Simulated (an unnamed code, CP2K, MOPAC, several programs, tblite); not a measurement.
Many methods on one cell: Ca4Sb2O (I4/mmm)

Ca4Sb2O (started from an entry of an open crystallographic database), relaxed with r2SCAN in the unnamed code, was computed with several methods. Space group I4/mmm (No. 139), tetragonal; conventional cell a = 4.685 Å, c = 16.291 Å, 25.54 Å³ an atom. Ca has 2 O at 2.34 Å and 4 Sb at 3.26 Å; Ca has 1 O at 2.69 Å and 5 Sb at 3.19–3.34 Å; Sb has 9 Ca at 3.19–3.34 Å; O has 6 Ca at 2.34–2.69 Å. No spin polarisation and no zero-point or thermal motion.

```cif
data_structure
_symmetry_space_group_name_H-M 'P 1'
_symmetry_Int_Tables_number 1
_cell_length_a 8.7931
_cell_length_b 8.7931
_cell_length_c 8.7931
_cell_angle_alpha 149.102
_cell_angle_beta 149.102
_cell_angle_gamma 44.261
_cell_volume 178.75
loop_
_atom_site_label
_atom_site_type_symbol
_atom_site_fract_x
_atom_site_fract_y
_atom_site_fract_z
_atom_site_occupancy
Ca1 Ca 0.50000 0.00000 0.50000 1
Ca2 Ca 0.00000 0.50000 0.50000 1
Ca3 Ca 0.33484 0.33484 0.00000 1
Ca4 Ca 0.66516 0.66516 0.00000 1
Sb1 Sb 0.13915 0.13915 0.00000 1
Sb2 Sb 0.86085 0.86085 0.00000 1
O1 O 0.50000 0.50000 0.00000 1
```

Gaps and times are for a single point on this cell; volume and bulk modulus come from each method's own relaxation or energy curve at fixed shape, which is too stiff where a cell has free coordinates or axes. Times are rough, from shared hosts (Arm Neoverse V1), and each method has its own mesh and cell size. A dagger marks a closed or tiny gap in a crystal that DFT finds insulating: a failure of the method or a wrong SCF state. A double dagger marks a value from a curve with shape and coordinates held. PM7 (MOPAC): levels, charges or heat of formation failed a check of plausibility, so no values are given. A star marks a curve whose lowest point is an end point. PM6 (MOPAC), PM7 (MOPAC), GFN1-xTB (tblite) treat a cluster of cells at its zone centre, which samples few k points: where these miss a band edge, the gap comes out too large for that reason alone. Gaps from k meshes are read at a limited set of points (mesh, symmetry points, PBE's band edges), so each method's own least gap may be somewhat smaller. xTB and the PM methods were fitted mostly to molecules, and can miss a solid's gap by electronvolts. Minimal bases can be far off for gaps. d marks a direct gap, i an indirect one (no mark: not told apart), a dash a value that wasn't computed or didn't pass its checks.

```
                          method              kind  gap (eV)  own volume (Å³/atom)  bulk modulus (GPa)  atoms computed  processor time
light PBE (260 eV, its own mesh)  light plane-wave    0.92 i                     –                   –               7           5.5 s
               GFN1-xTB (tblite)     tight binding     0.08†               22.92*‡                   –              56               –
                     PM6 (MOPAC)    semi-empirical      2.05                     –                   –              56               –
                             PBE         semilocal    0.91 i                 25.85                 50‡               7            42 s
                     PM7 (MOPAC)    semi-empirical         –                     –                   –              56               –
                  PBE/SZV (CP2K)       small basis    0.79 i                     –                   –               7               –
                          r2SCAN         semilocal    1.27 i                 25.54                 55‡               7            91 s
                 PBE/DZVP (CP2K)       small basis    0.85 i                26.20‡                 48‡               7               –
```

Against r2SCAN (1.27 eV) and with closed or daggered gaps left aside, the nearest gap at the points sampled is that of light PBE (260 eV, its own mesh) (-0.36 eV) and the farthest that of PM6 (MOPAC) (+0.78 eV). r2SCAN is only a yardstick of convenience: semilocal gaps usually lie below measured ones, which GLLB-SC and hybrids aim to mend.

Volumes against r2SCAN's: PBE +1.2 %.

Runs without a result: GFN2-xTB (tblite) (single point), GLLB-SC (GPAW) (single point).

No spin-orbit coupling is included; it can move band edges with weight on the heavy atoms by tenths of an eV.
